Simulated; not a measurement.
Rigid cleavage in TaRu

Method: DFT PBEsol, scalar-relativistic, plane waves, PAW. The runs took a 420 eV cutoff, a Γ-centred 19×19×7 mesh and Gaussian smearing (0.15 eV). Spin–orbit coupling is left out, which can shift energies with elements as heavy as these. No spin polarisation. Energies are free energies at this smearing, counted from the undisturbed cell; pressure is positive in compression.

The starting cell (relaxed at this level; with this scan's settings it stands at 0.1 GPa; it needn't be the usual structure):

```
Ta Ru
1.0
     0.00000   -3.13981    0.00000
     0.00000    0.00000   -3.13981
     9.41942    0.00000    0.00000
Ta Ru
3 3
Cartesian
  0.7848 -1.5699 -1.5699
  3.9246 -1.5699 -1.5699
  7.0644 -1.5699 -1.5699
  2.3547 0.0000 0.0000
  5.4945 0.0000 0.0000
  8.6343 0.0000 0.0000
```

The cut lies on the cell's a–b face, a (1 0 0) plane (indices in the standard cell, whose axes needn't be the Cartesian ones shown) of area 9.86 Å², between layers 1.57 Å apart. Vector c is lengthened by d along the normal with the atoms' Cartesian places fixed: one unrelaxed cut a cell. The cell is metallic on the mesh throughout.

(d (Å), energy (J/m²)): (-0.30, 0.58), (0.00, 0.00), (0.25, 0.19), (0.50, 0.72), (1.00, 2.29), (1.50, 3.86), (2.00, 5.00), (3.00, 6.18), (4.50, 6.66), (6.00, 6.70)

Cost: 10 runs of about 11 core-minutes in all, on Intel Xeon 6975P-C (Granite Rapids) (shared hosts).